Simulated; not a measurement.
# ⁸⁷Sr NMR of the central transition in Sr3ScB3O9

Cell: a COD entry whose atoms were relaxed with PBE, the cell held.

Space group R-3:H (No. 148); a = 12.1350, c = 9.1840 Å, γ = 120.00°.

| site | Wyckoff | site symmetry | x | y | z |
| --- | --- | --- | --- | --- | --- |
| Sr | 18f | 1 | 0.7070 | 0.8038 | 0.6419 |
| Sc7 | 3b | -3. | 0.0000 | 0.0000 | 0.5000 |
| Sc8 | 3a | -3. | 0.0000 | 0.0000 | 0.0000 |
| B | 18f | 1 | 0.1936 | 0.1370 | 0.7667 |
| O15 | 18f | 1 | 0.4889 | 0.7009 | 0.5277 |
| O21 | 18f | 1 | 0.6718 | 0.5984 | 0.5189 |
| O27 | 18f | 1 | 0.0528 | 0.1652 | 0.3807 |

One atom of each set is listed; the run and its k-mesh use a cell of 32 atoms with edges of 7.65, 7.65, 7.65 Å.

Level of theory: DFT, PBE, plane waves and PAW, scalar-relativistic, 420 eV cutoff, Γ-centred 3×3×3 k-points, Fermi–Dirac smearing 0.02 eV.

⁸⁷Sr has I = 9/2 and Q = 305.0 mb (Pyykkö 2018); at 7.05 T its Larmor frequency is ν₀ = 13.1 MHz. Only the quadrupole interaction is simulated: positions count from each site's isotropic chemical shift, and shift anisotropy, dipolar and J coupling are left out.

Problem. Simulate the second-order pattern (static powder, Gaussian broadening 40 kHz) of site Sr (9 O at 2.50–2.85 Å).

Solution. The calculation gives C_Q = -32.5 MHz and η = 0.51, so ν_Q = 1.35 MHz and the centre of gravity lies at -9365 ppm (-122 kHz).

(offset (kHz), height): (-613.7, 0), (-572.4, 16), (-531.1, 40), (-489.8, 44), (-448.5, 46), (-407.2, 50), (-365.9, 53), (-324.6, 58), (-283.3, 64), (-242.0, 74), (-200.6, 96), (-159.3, 93), (-118.0, 78), (-76.7, 72), (-35.4, 71), (5.9, 69), (47.2, 62), (88.5, 74), (129.8, 100), (171.1, 64), (212.4, 45), (253.7, 38), (295.0, 14), (336.3, 0)

Without spin–orbit coupling (the program notes it for Sr) the gradients can shift by some per cent, and by up to a factor of two, as the program warns.

Time and hardware: the run behind this (32 atoms in its input) took 2.3 min of wall time on one thread of Arm Neoverse V2. Command: `dft run input.yaml --threads 1 --pin off --max-ram 3072MiB --backend cpu --events-out ev --progress --plain --runs-dir out`. The host was shared, and the program was a development build.
